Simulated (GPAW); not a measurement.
# TaS2 (P6_3/mmc) in GPAW: single point with LDA+U

Aim: the single point of TaS2 with LDA+U.

All numbers are computed with GPAW 26.7.0; they aren't measurements. Logs are shortened: lines on timing, memory, paths and dates and some standing lists are left out, and cuts for length are marked. The log counts tension as positive stress, the text compression.

### 1 Starting point

It takes space group P6_3/mmc (No. 194, hexagonal). The conventional cell has a = 3.339 Å, b = 3.339 Å, c = 12.551 Å, α = 90.00°, β = 90.00°, γ = 120.00°. Around Ta (site symmetry -6m2) lie 6 S at 2.47 Å. Around S (site symmetry 3m) lie 3 Ta at 2.47 Å.

The cell is a database's computed one.

### 2 Single point, LDA+U

Contents of run.py:

```python
from ase import Atoms
from ase.dft.bandgap import bandgap
from ase.io import write
from ase.units import GPa
from gpaw import GPAW, PW

atoms = Atoms(['Ta', 'Ta', 'S', 'S', 'S', 'S'],
              cell=[[3.3385202152, 0.0, 0.0],
                    [-1.6692601076, 2.8912433174, 0.0],
                    [0.0, 0.0, 12.55107349]],
              scaled_positions=[[0.0, 0.0, 0.75],
                                [0.0, 0.0, 0.25],
                                [0.3333333333, 0.6666666667, 0.37346722],
                                [0.6666666667, 0.3333333333, 0.87346722],
                                [0.6666666667, 0.3333333333, 0.62653278],
                                [0.3333333333, 0.6666666667, 0.12653278]],
              pbc=True)

calc = GPAW(mode=PW(450),
            xc='LDA',
            kpts={'size': (7, 7, 2), 'gamma': True},
            occupations={'name': 'fermi-dirac', 'width': 0.01},
            setups={'S': 'v3', 'Ta': ':d,5.0'},
            nbands=-20,
            convergence={'density': 1e-05, 'energy': 1e-05},
            maxiter=150,
            txt='gpaw.txt')
atoms.calc = calc
energy = atoms.get_potential_energy()
forces = atoms.get_forces()
stress = atoms.get_stress()
calc.write('gs.gpw')
write('result.traj', atoms)
print(f'Energy: {energy:.6f} eV')
print('Forces (eV/A):')
print(forces.round(4))
print('Stress (GPa):', (stress / GPa).round(3))
print('Fermi level:', round(calc.get_fermi_level(), 4), 'eV')
print(f'Gap: {bandgap(calc)[0]:.4f} eV, direct: {bandgap(calc, direct=True)[0]:.4f} eV')
```

Potentials or basis: the program's PAW data sets (release 1.2.1) made for this functional, newer versions, pw.

The run is started by

```
> OMP_NUM_THREADS=1 python run.py
```

gpaw.txt:

```text
__  _  _
 | _ |_)|_||  |
 |__||  | ||/\| - 26.7.0

Input parameters:
  mode=PW(ecut=450.00000000000006),
  convergence={'density': 1e-05, 'energy': 1e-05},
  kpts=MonkhorstPack(size=(7, 7, 2), gamma=True),
  maxiter=150,
  nbands=-20,
  occupations=Occupations(name='fermi-dirac', width=0.01),
  setups={'S': 'v3', 'Ta': ':d,5.0'},
  xc=XC(name='LDA')

Diagonalizing LCAO Hamiltonian
Converting LCAO to pw mode

            S

       Ta
            S

         S

       Ta
         S

Atoms  # Å, Bohr magnetons
|   | symbol |         x |        y |         z |    initial magnetic moments |
|---|--------|-----------|----------|-----------|-----------------------------|
| 0 |     Ta |  0.000000 | 0.000000 |  9.413305 | ( 0.0000,  0.0000,  0.0000) |
| 1 |     Ta |  0.000000 | 0.000000 |  3.137768 | ( 0.0000,  0.0000,  0.0000) |
| 2 |      S | -0.000000 | 1.927496 |  4.687415 | ( 0.0000,  0.0000,  0.0000) |
| 3 |      S |  1.669260 | 0.963748 | 10.962951 | ( 0.0000,  0.0000,  0.0000) |
| 4 |      S |  1.669260 | 0.963748 |  7.863659 | ( 0.0000,  0.0000,  0.0000) |
| 5 |      S | -0.000000 | 1.927496 |  1.588122 | ( 0.0000,  0.0000,  0.0000) |

Unit cell  # Å
| periodic |         x |        y |         z |   lengths |     angles |
|----------|-----------|----------|-----------|-----------|------------|
|      yes |  3.338520 | 0.000000 |  0.000000 |  3.338520 |  90.000000 |
|      yes | -1.669260 | 2.891243 |  0.000000 |  3.338520 |  90.000000 |
|      yes |  0.000000 | 0.000000 | 12.551073 | 12.551073 | 120.000000 |

Number of symmetries: 12
Symmetry operations  # r_c * U_cc + t_c -> r_c
|    | kind |            matrix            |
|----|------|------------------------------|
|  0 |  σ   |  1, 1, 0,  0,-1, 0,  0, 0, 1 |
|  1 |  S6  |  1, 1, 0, -1, 0, 0,  0, 0,-1 |
|  2 |  E   |  1, 0, 0,  0, 1, 0,  0, 0, 1 |
|  3 |  C2  |  1, 0, 0, -1,-1, 0,  0, 0,-1 |
|  4 |  C2  |  0, 1, 0,  1, 0, 0,  0, 0,-1 |
|  5 |  C3  |  0, 1, 0, -1,-1, 0,  0, 0, 1 |
|  6 |  S6  |  0,-1, 0,  1, 1, 0,  0, 0,-1 |
|  7 |  σ   |  0,-1, 0, -1, 0, 0,  0, 0, 1 |
|  8 |  σ   | -1, 0, 0,  1, 1, 0,  0, 0, 1 |
|  9 |  i   | -1, 0, 0,  0,-1, 0,  0, 0,-1 |
| 10 |  C3  | -1,-1, 0,  1, 0, 0,  0, 0, 1 |
| 11 |  C2  | -1,-1, 0,  0, 1, 0,  0, 0,-1 |

BZ-sampling:
  Number of BZ points: 98
  Number of IBZ points: 16

  Monkhorst-Pack size: [7, 7, 2]
  Monkhorst-Pack shift: [0.0, 0.0, 0.25]

K-points  # in reciprocal-cell coordinates
|     |                                coordinates |     weight |
|-----|--------------------------------------------|------------|
|   0 | (  0.00000000,   0.00000000,   0.00000000) | 0.01020408 |
|   1 | (  0.00000000,   0.00000000,   0.50000000) | 0.01020408 |
|   2 | (  0.14285714,   0.00000000,   0.00000000) | 0.06122449 |
|   3 | (  0.14285714,   0.00000000,   0.50000000) | 0.06122449 |
|   4 | (  0.28571429,  -0.14285714,   0.00000000) | 0.06122449 |
|   5 | (  0.28571429,  -0.14285714,   0.50000000) | 0.06122449 |
|   6 | (  0.28571429,   0.00000000,   0.00000000) | 0.06122449 |
|   7 | (  0.28571429,   0.00000000,   0.50000000) | 0.06122449 |
|   8 | (  0.42857143,  -0.14285714,   0.00000000) | 0.12244898 |
|   9 | (  0.42857143,  -0.14285714,   0.50000000) | 0.12244898 |
| ... |                                            |            |
|  15 | (  0.42857143,   0.42857143,   0.50000000) | 0.06122449 |

Plane wave coefficients: 2640
Cutoff: 450.00000000000006 eV

Spin-components: 1 (collinear spins)
Bands:           45
Projectors:      32
Spin-degeneracy: 2
Datatype:        complex128

Density:
  Valence electrons: 50.0
  Components: 1
  Grid points: [18 18 63]
  Charge: 0.0  # |e|

Potential:
  Grid points: [18 18 63]

species:
  Ta:
    name:    Tantalum
    Z:       73.0
    valence: 13
    core:    60
    charge:  0.0  # [|e|]
    Hubbard: {U: 5.0,  # eV
              l: 2,
              scale: True}
    compensation charges:
      type: gauss
      rc: 0.42  # [Å]
      lmax: 2
    cutoffs:
      filter: 2.36  # [Å]
      core: 3.45  # [Å]
    projectors
    | kind |    occ | energy [eV] | rcut [Å] |
    |------|--------|-------------|----------|
    |   5s |  2.000 |     -72.979 |    1.365 |
    |   6s |  2.000 |      -5.599 |    1.365 |
    |   5p |  6.000 |     -39.590 |    1.349 |
    |   6p |  0.000 |      -1.483 |    1.349 |
    |   5d |  3.000 |      -3.794 |    1.307 |
    |    d |        |      23.417 |    1.307 |

    Using partial waves for Ta as LCAO basis

  S:
    name:    Sulfur
    Z:       16.0
    valence: 6
    core:    10
    charge:  0.0  # [|e|]
    compensation charges:
      type: gauss
      rc: 0.26  # [Å]
      lmax: 2
    cutoffs:
      filter: 2.13  # [Å]
      core: 1.67  # [Å]
    projectors
    | kind |    occ | energy [eV] | rcut [Å] |
    |------|--------|-------------|----------|
    |   3s |  2.000 |     -17.281 |    1.217 |
    |   3p |  4.000 |      -7.107 |    0.953 |
    |    s |        |       9.931 |    1.217 |
    |    p |        |      20.105 |    0.953 |
    |    d |        |       0.000 |    0.847 |

    Using partial waves for S as LCAO basis

Reference energy: -891146.588489  # eV

eigensolver:
  PPCG
  Converge bands: occupied
  niter=2

density mixing:
  MSR1-Mixer
  Pratt-step length: 0.05
  Maximum mixing coefficient: 0.75
  Old densities: 10
  SVD Regularization: 0.005
  Good broyden scale: 1.0
  Trust region scale: 1.0
  Backstep threshold: 4.0
  History deletion threshold: 6.0
  Fourier metric: weight=20.0, sigma=0.015

occupation numbers:
  Fermi-Dirac:
    width: 0.0100  # eV

poisson solver:
  ecut: 3600.0000000000005  # eV

xc functional:
  name: None

convergence criteria:
- Maximum integral of absolute [dens]ity change: 1e-05 electrons / valence electron
- Maximum [total energy] change in last 3 cyles: 1e-05 eV / valence electron
- Maximum integral of absolute [eigenst]ate change: 4e-08 eV^2 / valence electron
maximum number of iterations: 150

SCF iterations
|iter     | |      energy | eigst |  dens |
|---------|-|-------------|-------|-------|
|iter:   1| |  -38.233438 | +0.33 |       |
|iter:   2| |  -37.984280 | -1.08 | -1.03 |
|iter:   3| |  -36.648914 | -1.16 | -1.10 |
|iter:   4| |  -36.411378 | -1.77 | -1.40 |
|iter:   5| |  -36.398355 | -2.35 | -1.75 |
|iter:   6| |  -36.467183 | -2.82 | -2.10 |
|iter:   7| |  -36.403546 | -3.10 | -1.97 |
|iter:   8| |  -36.404841 | -4.54 | -2.88 |
|iter:   9| |  -36.405453 | -5.02 | -3.24 |
|iter:  10| |  -36.405544 | -5.86 | -3.77 |
|iter:  11| |  -36.405565c| -6.65 | -4.10 |
|iter:  12| |  -36.405567c| -7.68c| -4.77 |
|iter:  13| |  -36.405568c| -8.02c| -5.24c|

Converged in 13 steps
Energy contributions relative to reference atoms: (reference = -891146.588489)

Energy contributions:
  Kinetic:          21.868575
  Coulomb:         -27.811938
  Zero:             -0.395047
  External:          0.000000
  Xc:              -30.066388
  Entropy:          -0.001541
  Spinorbit:         0.000000
  ----------------------------
  Free energy:     -36.406338
  Extrapolated:    -36.405568

dipole moment: (-12.075463, -20.915316, -0.000009)  # |e|*Ang

Fermi level: 6.590
Eigenvalues  # (at kpt = [0.000, 0.000, 0.000])
| band index |      eig [eV] | occ [0-2] |
|------------|---------------|-----------|
|          0 |       -62.529 |     2.000 |
|        ... |               |           |
|         16 |         4.007 |     2.000 |
|         17 |         4.032 |     2.000 |
|         18 |         4.032 |     2.000 |
|         19 |         5.016 |     2.000 |
|         20 |         5.016 |     2.000 |
|         21 |         5.038 |     2.000 |
[... 8 lines left out ...]
|         30 |         9.870 |     0.000 |
|         31 |         9.870 |     0.000 |
|        ... |               |           |
|         44 |        18.105 |     0.000 |

No gap
No difference between direct/indirect transitions

Forces  # eV/Ang
|        x |        y |        z |
|----------|----------|----------|
|  0.00000 |  0.00000 |  0.00000 |  # Ta   0
|  0.00000 |  0.00000 | -0.00000 |  # Ta   1
|  0.00000 |  0.00000 |  0.19146 |  # S    2
| -0.00000 | -0.00000 |  0.19174 |  # S    3
|  0.00000 |  0.00000 | -0.19146 |  # S    4
|  0.00000 |  0.00000 | -0.19174 |  # S    5

Stress tensor  # eV/Ang^3
|        x |        y |        z |
|----------|----------|----------|
| 0.009882 | 0.000000 | 0.000000 |
| 0.000000 | 0.009882 | 0.000000 |
| 0.000000 | 0.000000 | 0.000117 |

# Writing to gs.gpw (mode='')
```

It took 56 s on 1 thread of Arm Neoverse V1, shared host; peak memory 0.2 GiB.

Results:

| Item | Value |
| --- | --- |
| Free energy | -36.4063 eV |
| Pressure | -1.1 GPa |
| Largest force | 0.192 eV/Å |
| Band gap on the k mesh | none (metal or under the smearing width) |

Forces on the atoms (eV/Å):
```
Ta   0.000  0.000  0.000
Ta   0.000  0.000  0.000
S    0.000  0.000  0.191
S    0.000  0.000  0.192
S    0.000  0.000 -0.191
S    0.000  0.000 -0.192
```

Stress tensor (GPa, compression positive):
```
-1.58  0.00  0.00
 0.00 -1.58  0.00
 0.00  0.00 -0.02
```

Caveat: the cutoff is short for stress and forces, so pressures can be off by a GPa or more; U without spin polarisation on a metal has little footing. Spin-orbit coupling is left out, which matters for the levels of Ta.
